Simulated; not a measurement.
# Relaxation of ZrGeSe

Method: DFT PBEsol, scalar-relativistic, plane waves, PAW. Settings: 420 eV cutoff, 10×10×4 k-mesh, Gaussian smearing of 0.10 eV, no spin polarisation.

What was changed: uniaxial strain along c, with a, b and atoms relaxed: +3.0 %.

Command:

```bash
dft run input.yaml --threads 1 --pin off --max-ram 2560MiB --backend cpu --events-out ev --progress --plain --runs-dir out
```

Input:

```yaml
crystal:
  lattice:
    - [3.6529607059, 0.0, 0.0]
    - [0.0, 3.6529607059, 0.0]
    - [0.0, 0.0, 8.5163559015]
  atoms:
    - { symbol: Zr, position: [0.0, 0.5, 0.2609707455] }
    - { symbol: Zr, position: [0.5, 0.0, 0.7390292545] }
    - { symbol: Ge, position: [0.0, 0.0, 0.0] }
    - { symbol: Ge, position: [0.5, 0.5, 0.0] }
    - { symbol: Se, position: [0.0, 0.5, 0.6209561146] }
    - { symbol: Se, position: [0.5, 0.0, 0.3790438854] }
basis:
  ecutwfc: 420
kpoints:
  mp_grid: { grid: [10, 10, 4] }
hamiltonian:
  xc: pbesol
scf:
  occupations: { method: gaussian, width: 0.1 }
output:
  forces: true
  stress: true
  eigenvalues: true
relax:
  adjacent_minimum: "off"
  f_tol: 0.008
  max_steps: 40
  cell: { stress_tol: 0.015, fix: [c, angles] }
```

F is the free energy. Steps run on the plane waves of an earlier cell, but the last one, and at times one on the way, on a freshly chosen basis, so a repeated geometry can differ a little in energy. The held parts of the cell keep their stress, so P needn't end at zero.

At step 2 the energy rises: a step can overshoot before the optimiser corrects it.

Steps:

```csv
step,F − F(1) (eV),largest force component (eV/Å),V (Å³/atom),P (GPa)
1,0.0000,0.221,18.941,-1.36
2,0.0183,0.511,18.961,-0.50
3,-0.0053,0.014,18.942,-1.10
4,-0.0053,0.014,18.923,-0.99
5,-0.0053,0.001,18.932,-1.04
6,-0.0053,0.001,18.932,-1.04
```

Relaxed structure:

```cif
data_structure
_symmetry_space_group_name_H-M 'P 1'
_symmetry_Int_Tables_number 1
_cell_length_a 3.6521
_cell_length_b 3.6521
_cell_length_c 8.5164
_cell_angle_alpha 90.000
_cell_angle_beta 90.000
_cell_angle_gamma 90.000
_cell_volume 113.59
loop_
_atom_site_label
_atom_site_type_symbol
_atom_site_fract_x
_atom_site_fract_y
_atom_site_fract_z
_atom_site_occupancy
Zr1 Zr 0.00000 0.50000 0.25838 1
Zr2 Zr 0.50000 0.00000 0.74162 1
Ge1 Ge 0.00000 0.00000 0.00000 1
Ge2 Ge 0.50000 0.50000 0.00000 1
Se1 Se 0.00000 0.50000 0.62275 1
Se2 Se 0.50000 0.00000 0.37725 1
```

Symmetry: P4/nmm, No. 129, tetragonal system. The conventional cell has a = 3.652 Å, b = 3.652 Å, c = 8.516 Å, α = 90.00°, β = 90.00°, γ = 90.00°. Zr (site symmetry 4mm) has 5 Se at 2.77 to 3.10 Å and 4 Ge at 2.86 Å as nearest neighbours. Ge (site symmetry -4m2) has 4 Ge at 2.58 Å and 4 Zr at 2.86 Å as nearest neighbours. Se (site symmetry 4mm) is surrounded by 5 Zr at 2.77 to 3.10 Å.

The run converged. The run took 2.1 min on 1 thread of Arm Neoverse V2, with other jobs on the host, peak memory 0.58 GiB.